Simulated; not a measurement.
Crystal: Ga2AsP.

```xyz
4
Lattice="1.9651 1.1346 6.4173 -1.9651 1.1346 6.4173 0.0000 -2.2691 6.4173" Properties=species:S:1:pos:R:3 pbc="T T T"
As    0.0000    0.0000   16.8466
Ga    0.0000    0.0000    9.5779
Ga    0.0000    0.0000    0.0471
P     0.0000    0.0000    7.2190
```

The cell comes from a database or a generator and needn't be the stable form of this composition.

Base run:

```yaml
Program: an electronic-structure code
Functional: LDA
Potentials_or_basis: all-electron LAPW, scalar-relativistic
Cutoff: 299 eV
Density_cutoff: 1197 eV
Basis_error_allowed: 0.002 eV/atom
k_mesh: 8 × 8 × 8
Occupations: fermi-dirac, width 0.05 eV
Spin: no spin polarisation
```

Its results: band gap on the k mesh 0.79 eV, direct; pressure -2.5 GPa; largest force 0.008 eV/Å.

Problem. The run is repeated on the same cell with these changes: functional from LDA to PBEsol. What comes out?

Solution. Band gap on the k mesh 0.93 eV, direct; pressure -0.4 GPa; largest force 0.023 eV/Å.

PBEsol binds less tightly than LDA, so the same cell stands under more pressure.

Not every run made on this cell is shown here.

Wall-clock times with 4 atoms in the input: LDA band structure, 67 s; PBEsol band structure, 68 s. They ran on 2 threads of Arm Neoverse V2. Each time covers all that its run computed. The hosts were shared with other jobs. The program was a development build.
